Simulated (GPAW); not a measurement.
# Li2S (Fm-3m) in GPAW: notebook

The runs below take Li2S through relaxation of cell and atoms, with PBEsol.

All numbers are computed with GPAW 26.7.0; they aren't measurements. Logs are shortened: lines on timing, memory, paths and dates and some standing lists are left out, and cuts for length are marked. The log counts tension as positive stress, the text compression.

### 1 The crystal as given

The structure is cubic, space group Fm-3m (No. 225). Conventional cell: a = 5.689 Å, b = 5.689 Å, c = 5.689 Å, α = 90.00°, β = 90.00°, γ = 90.00°. Around S (site symmetry m-3m) lie 8 Li at 2.46 Å. Li (site symmetry -43m) has 4 S at 2.46 Å as nearest neighbours.

### 2 Relaxation of cell and atoms, PBEsol

File run.py:

```python
from ase import Atoms
from ase.filters import FrechetCellFilter
from ase.io import write
from ase.optimize import BFGS
from gpaw import GPAW, PW, setup_paths

setup_paths.insert(0, '.')

atoms = Atoms(['S', 'Li', 'Li'],
              cell=[[0.0, 2.8445, 2.8445],
                    [2.8445, 0.0, 2.8445],
                    [2.8445, 2.8445, 0.0]],
              scaled_positions=[[0.0, 0.0, 0.0],
                                [0.75, 0.75, 0.75],
                                [0.25, 0.25, 0.25]],
              pbc=True)

calc = GPAW(mode=PW(800),
            xc='PBEsol',
            kpts={'size': (8, 8, 8), 'gamma': True},
            occupations={'name': 'fermi-dirac', 'width': 0.05},
            nbands=12,
            convergence={'density': 1e-05, 'forces': 0.0001},
            maxiter=150,
            txt='gpaw.txt')
atoms.calc = calc
opt = BFGS(FrechetCellFilter(atoms), trajectory='relax.traj', logfile='-')
done = opt.run(fmax=0.02, steps=60)
calc.write('gs.gpw')
write('result.traj', atoms)
print('Converged:', done)
print('Cell:', atoms.cell.cellpar().round(4))
print('Volume:', round(atoms.get_volume(), 4))
print(atoms.get_scaled_positions().round(5))
```

Potentials or basis: PAW data sets generated in the run's folder for this functional, pw.

Started as:

```console
> gpaw-setup -f PBEsol Li S
> OMP_NUM_THREADS=1 python run.py
```

gpaw.txt:

```text
__  _  _
 | _ |_)|_||  |
 |__||  | ||/\| - 26.7.0

Input parameters:
  mode=PW(ecut=800.0),
  convergence={'density': 1e-05, 'forces': 0.0001},
  kpts=MonkhorstPack(size=(8, 8, 8), gamma=True),
  maxiter=150,
  nbands=12,
  occupations=Occupations(name='fermi-dirac', width=0.05),
  xc=XC(name='PBEsol')

Diagonalizing LCAO Hamiltonian
Converting LCAO to pw mode

                    Li

           Li

       S

Atoms  # Å, Bohr magnetons
|   | symbol |        x |        y |        z |    initial magnetic moments |
|---|--------|----------|----------|----------|-----------------------------|
| 0 |      S | 0.000000 | 0.000000 | 0.000000 | ( 0.0000,  0.0000,  0.0000) |
| 1 |     Li | 4.266750 | 4.266750 | 4.266750 | ( 0.0000,  0.0000,  0.0000) |
| 2 |     Li | 1.422250 | 1.422250 | 1.422250 | ( 0.0000,  0.0000,  0.0000) |

Unit cell  # Å
| periodic |        x |        y |        z |  lengths |    angles |
|----------|----------|----------|----------|----------|-----------|
|      yes | 0.000000 | 2.844500 | 2.844500 | 4.022730 | 60.000000 |
|      yes | 2.844500 | 0.000000 | 2.844500 | 4.022730 | 60.000000 |
|      yes | 2.844500 | 2.844500 | 0.000000 | 4.022730 | 60.000000 |

Number of symmetries: 48
Symmetry operations  # r_c * U_cc + t_c -> r_c
|    | kind |            matrix            |
|----|------|------------------------------|
|  0 |  σ   |  1, 0, 0,  1, 0,-1,  1,-1, 0 |
|  1 |  C2  |  1, 0, 0,  1,-1, 0,  1, 0,-1 |
|  2 |  E   |  1, 0, 0,  0, 1, 0,  0, 0, 1 |
|  3 |  σ   |  1, 0, 0,  0, 0, 1,  0, 1, 0 |
|  4 |  C4  |  1, 0,-1,  1, 0, 0,  1,-1, 0 |
|  5 |  S6  |  1, 0,-1,  1,-1, 0,  1, 0, 0 |
|  6 |  σ   |  1, 0,-1,  0, 1,-1,  0, 0,-1 |
|  7 |  C3  |  1, 0,-1,  0, 0,-1,  0, 1,-1 |
|  8 |  S6  |  1,-1, 0,  1, 0, 0,  1, 0,-1 |
|  9 |  C4  |  1,-1, 0,  1, 0,-1,  1, 0, 0 |
| 10 |  C3  |  1,-1, 0,  0,-1, 1,  0,-1, 0 |
| 11 |  σ   |  1,-1, 0,  0,-1, 0,  0,-1, 1 |
| 12 |  σ   |  0, 1, 0,  1, 0, 0,  0, 0, 1 |
| 13 |  C4  |  0, 1, 0,  0, 1,-1, -1, 1, 0 |
| 14 |  C3  |  0, 1, 0,  0, 0, 1,  1, 0, 0 |
| 15 |  S6  |  0, 1, 0, -1, 1, 0,  0, 1,-1 |
| 16 |  C2  |  0, 1,-1,  1, 0,-1,  0, 0,-1 |
| 17 |  σ   |  0, 1,-1,  0, 1, 0, -1, 1, 0 |
| 18 |  S4  |  0, 1,-1,  0, 0,-1,  1, 0,-1 |
| 19 |  C4  |  0, 1,-1, -1, 1, 0,  0, 1, 0 |
| 20 |  C3  |  0, 0, 1,  1, 0, 0,  0, 1, 0 |
| 21 |  σ   |  0, 0, 1,  0, 1, 0,  1, 0, 0 |
[... 192 lines left out ...]
| band index |      eig [eV] | occ [0-2] |
|------------|---------------|-----------|
|          0 |        -9.628 |     2.000 |
|          1 |         1.418 |     2.000 |
|          2 |         1.418 |     2.000 |
|          3 |         1.418 |     2.000 |
|          4 |         5.530 |     0.000 |
|          5 |         7.555 |     0.000 |
|          6 |         7.555 |     0.000 |
|          7 |         7.555 |     0.000 |
|          8 |        13.726 |     0.000 |
|          9 |        13.726 |     0.000 |
|         10 |        13.726 |     0.000 |
|         11 |        18.577 |     0.000 |

Gap: 3.213 eV
Transition (v -> c):
  (s=0, k=0, n=3, [0.00, 0.00, 0.00]) -> (s=0, k=24, n=4, [0.50, 0.50, 0.00])
Direct/indirect transitions are different
Direct gap: 4.112 eV
Transition at: (s=0, k=0, n=3, [0.00, 0.00, 0.00])

Stress tensor  # eV/Ang^3
|        x |         y |         z |
|----------|-----------|-----------|
| 0.003517 |  0.000000 |  0.000000 |
| 0.000000 |  0.003517 | -0.000000 |
| 0.000000 | -0.000000 |  0.003517 |

Forces  # eV/Ang
|       x |        y |       z |
|---------|----------|---------|
| 0.00000 | -0.00000 | 0.00000 |  # S    0
| 0.00000 |  0.00000 | 0.00000 |  # Li   1
| 0.00000 | -0.00000 | 0.00000 |  # Li   2

Interpolating wave functions to new cell

                    Li

           Li

       S

Atoms  # Å, Bohr magnetons
|   | symbol |        x |         y |        z |    initial magnetic moments |
|---|--------|----------|-----------|----------|-----------------------------|
| 0 |      S | 0.000000 | -0.000000 | 0.000000 | ( 0.0000,  0.0000,  0.0000) |
| 1 |     Li | 4.265654 |  4.265654 | 4.265654 | ( 0.0000,  0.0000,  0.0000) |
| 2 |     Li | 1.421885 |  1.421885 | 1.421885 | ( 0.0000,  0.0000,  0.0000) |

Unit cell  # Å
| periodic |         x |        y |        z |  lengths |    angles |
|----------|-----------|----------|----------|----------|-----------|
|      yes | -0.000000 | 2.843769 | 2.843769 | 4.021697 | 60.000000 |
|      yes |  2.843769 | 0.000000 | 2.843769 | 4.021697 | 60.000000 |
|      yes |  2.843769 | 2.843769 | 0.000000 | 4.021697 | 60.000000 |

Number of symmetries: 48
Symmetry operations  # r_c * U_cc + t_c -> r_c
|    | kind |            matrix            |
|----|------|------------------------------|
|  0 |  σ   |  1, 0, 0,  1, 0,-1,  1,-1, 0 |
|  1 |  C2  |  1, 0, 0,  1,-1, 0,  1, 0,-1 |
|  2 |  E   |  1, 0, 0,  0, 1, 0,  0, 0, 1 |
|  3 |  σ   |  1, 0, 0,  0, 0, 1,  0, 1, 0 |
|  4 |  C4  |  1, 0,-1,  1, 0, 0,  1,-1, 0 |
|  5 |  S6  |  1, 0,-1,  1,-1, 0,  1, 0, 0 |
|  6 |  σ   |  1, 0,-1,  0, 1,-1,  0, 0,-1 |
|  7 |  C3  |  1, 0,-1,  0, 0,-1,  0, 1,-1 |
|  8 |  S6  |  1,-1, 0,  1, 0, 0,  1, 0,-1 |
|  9 |  C4  |  1,-1, 0,  1, 0,-1,  1, 0, 0 |
| 10 |  C3  |  1,-1, 0,  0,-1, 1,  0,-1, 0 |
| 11 |  σ   |  1,-1, 0,  0,-1, 0,  0,-1, 1 |
| 12 |  σ   |  0, 1, 0,  1, 0, 0,  0, 0, 1 |
| 13 |  C4  |  0, 1, 0,  0, 1,-1, -1, 1, 0 |
| 14 |  C3  |  0, 1, 0,  0, 0, 1,  1, 0, 0 |
| 15 |  S6  |  0, 1, 0, -1, 1, 0,  0, 1,-1 |
| 16 |  C2  |  0, 1,-1,  1, 0,-1,  0, 0,-1 |
| 17 |  σ   |  0, 1,-1,  0, 1, 0, -1, 1, 0 |
| 18 |  S4  |  0, 1,-1,  0, 0,-1,  1, 0,-1 |
| 19 |  C4  |  0, 1,-1, -1, 1, 0,  0, 1, 0 |
| 20 |  C3  |  0, 0, 1,  1, 0, 0,  0, 1, 0 |
| 21 |  σ   |  0, 0, 1,  0, 1, 0,  1, 0, 0 |
[... 189 lines left out ...]
| band index |      eig [eV] | occ [0-2] |
|------------|---------------|-----------|
|          0 |        -9.625 |     2.000 |
|          1 |         1.423 |     2.000 |
|          2 |         1.423 |     2.000 |
|          3 |         1.423 |     2.000 |
|          4 |         5.539 |     0.000 |
|          5 |         7.560 |     0.000 |
|          6 |         7.560 |     0.000 |
|          7 |         7.560 |     0.000 |
|          8 |        13.735 |     0.000 |
|          9 |        13.735 |     0.000 |
|         10 |        13.735 |     0.000 |
|         11 |        18.592 |     0.000 |

Gap: 3.213 eV
Transition (v -> c):
  (s=0, k=0, n=3, [0.00, 0.00, 0.00]) -> (s=0, k=24, n=4, [0.50, 0.50, 0.00])
Direct/indirect transitions are different
Direct gap: 4.116 eV
Transition at: (s=0, k=0, n=3, [0.00, 0.00, 0.00])

Stress tensor  # eV/Ang^3
|         x |         y |         z |
|-----------|-----------|-----------|
|  0.003325 |  0.000000 | -0.000000 |
|  0.000000 |  0.003325 | -0.000000 |
| -0.000000 | -0.000000 |  0.003325 |

Forces  # eV/Ang
|        x |        y |       z |
|----------|----------|---------|
| -0.00000 | -0.00000 | 0.00000 |  # S    0
|  0.00000 |  0.00000 | 0.00000 |  # Li   1
|  0.00000 |  0.00000 | 0.00000 |  # Li   2

Interpolating wave functions to new cell

                    Li

           Li

       S

Atoms  # Å, Bohr magnetons
|   | symbol |         x |         y |         z |    initial magnetic moments |
|---|--------|-----------|-----------|-----------|-----------------------------|
| 0 |      S | -0.000000 | -0.000000 | -0.000000 | ( 0.0000,  0.0000,  0.0000) |
| 1 |     Li |  4.246966 |  4.246966 |  4.246966 | ( 0.0000,  0.0000,  0.0000) |
| 2 |     Li |  1.415655 |  1.415655 |  1.415655 | ( 0.0000,  0.0000,  0.0000) |

Unit cell  # Å
| periodic |         x |         y |        z |  lengths |    angles |
|----------|-----------|-----------|----------|----------|-----------|
|      yes | -0.000000 |  2.831311 | 2.831311 | 4.004078 | 60.000000 |
|      yes |  2.831311 | -0.000000 | 2.831311 | 4.004078 | 60.000000 |
|      yes |  2.831311 |  2.831311 | 0.000000 | 4.004078 | 60.000000 |

Number of symmetries: 48
Symmetry operations  # r_c * U_cc + t_c -> r_c
|    | kind |            matrix            |
|----|------|------------------------------|
|  0 |  σ   |  1, 0, 0,  1, 0,-1,  1,-1, 0 |
|  1 |  C2  |  1, 0, 0,  1,-1, 0,  1, 0,-1 |
|  2 |  E   |  1, 0, 0,  0, 1, 0,  0, 0, 1 |
|  3 |  σ   |  1, 0, 0,  0, 0, 1,  0, 1, 0 |
|  4 |  C4  |  1, 0,-1,  1, 0, 0,  1,-1, 0 |
|  5 |  S6  |  1, 0,-1,  1,-1, 0,  1, 0, 0 |
|  6 |  σ   |  1, 0,-1,  0, 1,-1,  0, 0,-1 |
|  7 |  C3  |  1, 0,-1,  0, 0,-1,  0, 1,-1 |
|  8 |  S6  |  1,-1, 0,  1, 0, 0,  1, 0,-1 |
|  9 |  C4  |  1,-1, 0,  1, 0,-1,  1, 0, 0 |
| 10 |  C3  |  1,-1, 0,  0,-1, 1,  0,-1, 0 |
| 11 |  σ   |  1,-1, 0,  0,-1, 0,  0,-1, 1 |
| 12 |  σ   |  0, 1, 0,  1, 0, 0,  0, 0, 1 |
| 13 |  C4  |  0, 1, 0,  0, 1,-1, -1, 1, 0 |
| 14 |  C3  |  0, 1, 0,  0, 0, 1,  1, 0, 0 |
| 15 |  S6  |  0, 1, 0, -1, 1, 0,  0, 1,-1 |
| 16 |  C2  |  0, 1,-1,  1, 0,-1,  0, 0,-1 |
| 17 |  σ   |  0, 1,-1,  0, 1, 0, -1, 1, 0 |
| 18 |  S4  |  0, 1,-1,  0, 0,-1,  1, 0,-1 |
| 19 |  C4  |  0, 1,-1, -1, 1, 0,  0, 1, 0 |
| 20 |  C3  |  0, 0, 1,  1, 0, 0,  0, 1, 0 |
| 21 |  σ   |  0, 0, 1,  0, 1, 0,  1, 0, 0 |
[... 191 lines left out ...]
| band index |      eig [eV] | occ [0-2] |
|------------|---------------|-----------|
|          0 |        -9.580 |     2.000 |
|          1 |         1.504 |     2.000 |
|          2 |         1.504 |     2.000 |
|          3 |         1.504 |     2.000 |
|          4 |         5.687 |     0.000 |
|          5 |         7.646 |     0.000 |
|          6 |         7.646 |     0.000 |
|          7 |         7.646 |     0.000 |
|          8 |        13.882 |     0.000 |
|          9 |        13.882 |     0.000 |
|         10 |        13.882 |     0.000 |
|         11 |        18.851 |     0.000 |

Gap: 3.203 eV
Transition (v -> c):
  (s=0, k=0, n=3, [0.00, 0.00, 0.00]) -> (s=0, k=24, n=4, [0.50, 0.50, 0.00])
Direct/indirect transitions are different
Direct gap: 4.183 eV
Transition at: (s=0, k=0, n=3, [0.00, 0.00, 0.00])

Stress tensor  # eV/Ang^3
|         x |         y |         z |
|-----------|-----------|-----------|
| -0.000049 |  0.000000 | -0.000000 |
|  0.000000 | -0.000049 | -0.000000 |
| -0.000000 | -0.000000 | -0.000049 |

Forces  # eV/Ang
|        x |        y |        z |
|----------|----------|----------|
|  0.00000 | -0.00000 | -0.00000 |  # S    0
|  0.00000 |  0.00000 | -0.00000 |  # Li   1
| -0.00000 | -0.00000 |  0.00000 |  # Li   2

# Writing to gs.gpw (mode='')
```

Wall time 42 s (1 thread of Arm Neoverse V2, shared host); peak memory 0.2 GiB.

Results:

```
Free energy                            : -12.3520 eV
Relaxed volume                         : 15.13 Å³/atom
Relaxed cell                           : a = 4.004 Å, b = 4.004 Å, c = 4.004 Å, α = 60.00°, β = 60.00°, γ = 60.00°
Space group after relaxing (to 0.05 Å) : Fm-3m (No. 225)
Energy gained by relaxing              : 0.3 meV/atom
Ionic steps                            : 3
Pressure after relaxing                : 0.0 GPa
Band gap on the k mesh                 : 3.20 eV, indirect (least direct gap 4.18 eV)
```

Step by step:
```csv
step,energy change (eV),largest force (eV/Å),pressure (GPa),volume (Å³)
1,0.0000,0.0000,-0.56,46.03
2,-0.0001,0.0000,-0.53,46.00
3,-0.0010,0.0000,0.01,45.39
```

Final structure:
```xyz
3
Lattice="0.0000 2.8313 2.8313 2.8313 0.0000 2.8313 2.8313 2.8313 0.0000" Properties=species:S:1:pos:R:3 pbc="T T T"
S     0.0000    0.0000    0.0000
Li    4.2470    4.2470    4.2470
Li    1.4157    1.4157    1.4157
```

Caveat: the real-space grid changes only in steps as the cell moves. A k mesh can miss the band edges.

### 3 Relaxation of cell and atoms, PBEsol, target pressure 2 GPa, at which the enthalpy is minimised

Edit run.py of step 2 so:

```diff
@@ -4,2 +4,3 @@
 from ase.optimize import BFGS
+from ase.units import GPa
 from gpaw import GPAW, PW, setup_paths
@@ -26,3 +27,3 @@
 atoms.calc = calc
-opt = BFGS(FrechetCellFilter(atoms), trajectory='relax.traj', logfile='-')
+opt = BFGS(FrechetCellFilter(atoms, scalar_pressure=2 * GPa), trajectory='relax.traj', logfile='-')
 done = opt.run(fmax=0.02, steps=60)
```

Potentials or basis: PAW data sets generated in the run's folder for this functional, pw.

Started as:

```console
> gpaw-setup -f PBEsol Li S
> OMP_NUM_THREADS=1 python run.py
```

Wall time 43 s (1 thread of Arm Neoverse V2, shared host); peak memory 0.2 GiB.

It converged, with:

- Free energy: -12.3384 eV
- Relaxed volume: 14.45 Å³/atom
- Relaxed cell: a = 3.943 Å, b = 3.943 Å, c = 3.943 Å, α = 60.00°, β = 60.00°, γ = 60.00°
- Space group after relaxing (to 0.05 Å): Fm-3m (No. 225)
- Energy change on relaxing (the enthalpy is what falls): +4.2 meV/atom
- Ionic steps: 3
- Pressure after relaxing: 2.1 GPa
- Band gap on the k mesh: 3.16 eV, indirect (least direct gap 4.42 eV)

The path:
```tsv
step	energy change (eV)	largest force (eV/Å)	pressure (GPa)	volume (Å³)
1	0.0000	0.0000	-0.56	46.03
2	-0.0005	0.0000	-0.42	45.87
3	0.0126	0.0000	2.14	43.34
```

Final structure:
```yaml
crystal:
  lattice:
    - [0.00000, 2.78795, 2.78795]
    - [2.78795, 0.00000, 2.78795]
    - [2.78795, 2.78795, 0.00000]
  atoms:
    - { symbol: S, position: [0.00000, 0.00000, 0.00000] }
    - { symbol: Li, position: [0.75000, 0.75000, 0.75000] }
    - { symbol: Li, position: [0.25000, 0.25000, 0.25000] }
```

Levels at points of the mesh, in eV from the valence-band top:
| k point | band 2 | band 3 | band 4 | band 5 | band 6 | band 7 |
| --- | --- | --- | --- | --- | --- | --- |
| (0.00, 0.00, 0.00) | 0.00 | 0.00 | 0.00 | 4.42 | 6.15 | 6.15 |
| (0.50, 0.50, 0.00) | -2.33 | -1.58 | -1.58 | 3.16 | 7.16 | 11.45 |
| (0.50, 0.50, 0.50) | -3.15 | -0.56 | -0.56 | 6.29 | 6.48 | 6.48 |

Caveat: the real-space grid changes only in steps as the cell moves.

### 4 Relaxation of cell and atoms, PBEsol, target pressure 5 GPa, at which the enthalpy is minimised

Edit run.py of step 3 so:

```diff
@@ -27,3 +27,3 @@
 atoms.calc = calc
-opt = BFGS(FrechetCellFilter(atoms, scalar_pressure=2 * GPa), trajectory='relax.traj', logfile='-')
+opt = BFGS(FrechetCellFilter(atoms, scalar_pressure=5 * GPa), trajectory='relax.traj', logfile='-')
 done = opt.run(fmax=0.02, steps=60)
```

Started as:

```console
> gpaw-setup -f PBEsol Li S
> OMP_NUM_THREADS=1 python run.py
```

Wall time 58 s (1 thread of Arm Neoverse V2, shared host); peak memory 0.2 GiB.

The run converged. Its results:

```
Free energy                                            : -12.2913 eV
Relaxed volume                                         : 13.73 Å³/atom
Relaxed cell                                           : a = 3.877 Å, b = 3.877 Å, c = 3.877 Å, α = 60.00°, β = 60.00°, γ = 60.00°
Space group after relaxing (to 0.05 Å)                 : Fm-3m (No. 225)
Energy change on relaxing (the enthalpy is what falls) : +19.9 meV/atom
Ionic steps                                            : 4
Pressure after relaxing                                : 4.9 GPa
Band gap on the k mesh                                 : 3.11 eV, indirect (least direct gap 4.70 eV)
```

Step by step:
| step | energy change (eV) | largest force (eV/Å) | pressure (GPa) | volume (Å³) |
| --- | --- | --- | --- | --- |
| 1 | 0.0000 | 0.0000 | -0.56 | 46.03 |
| 2 | -0.0008 | 0.0000 | -0.26 | 45.68 |
| 3 | 0.0742 | 0.0000 | 5.61 | 40.75 |
| 4 | 0.0597 | 0.0000 | 4.95 | 41.19 |

Final structure:
```cif
data_structure
_symmetry_space_group_name_H-M 'P 1'
_symmetry_Int_Tables_number 1
_cell_length_a 3.8765
_cell_length_b 3.8765
_cell_length_c 3.8765
_cell_angle_alpha 60.000
_cell_angle_beta 60.000
_cell_angle_gamma 60.000
_cell_volume 41.19
loop_
_atom_site_label
_atom_site_type_symbol
_atom_site_fract_x
_atom_site_fract_y
_atom_site_fract_z
_atom_site_occupancy
S1 S 0.00000 0.00000 0.00000 1
Li1 Li 0.75000 0.75000 0.75000 1
Li2 Li 0.25000 0.25000 0.25000 1
```

Levels at points of the mesh, in eV from the valence-band top:
```
           k point  band 2  band 3  band 4  band 5  band 6  band 7
(0.00, 0.00, 0.00)    0.00    0.00    0.00    4.70    6.16    6.16
(0.50, 0.50, 0.00)   -2.45   -1.69   -1.69    3.11    7.29   11.83
(0.50, 0.50, 0.50)   -3.33   -0.61   -0.61    6.49    6.49    6.54
```

Caveat: the real-space grid changes only in steps as the cell moves. A k mesh can miss the band edges.

### 5 Overview

| cell | target pressure | gap on the mesh (eV) | pressure (GPa) |
| --- | --- | --- | --- |
| relaxed | - | 3.20 | 0.0 |
| relaxed to 2 GPa | 2 GPa | 3.16 | 2.1 |
| relaxed to 5 GPa | 5 GPa | 3.11 | 4.9 |

Alike in all rows: task relaxation of cell and atoms; level PBEsol; potentials or basis PAW data sets generated in the run's folder for this functional, pw; no spin polarisation; k mesh 8 × 8 × 8; cutoff (eV) 800; smearing fermi-dirac 0.05 eV.

Caveats: the real-space grid changes only in steps as the cell moves.

Total energies depend on the potentials used, so only differences within one code and one set of settings carry meaning.
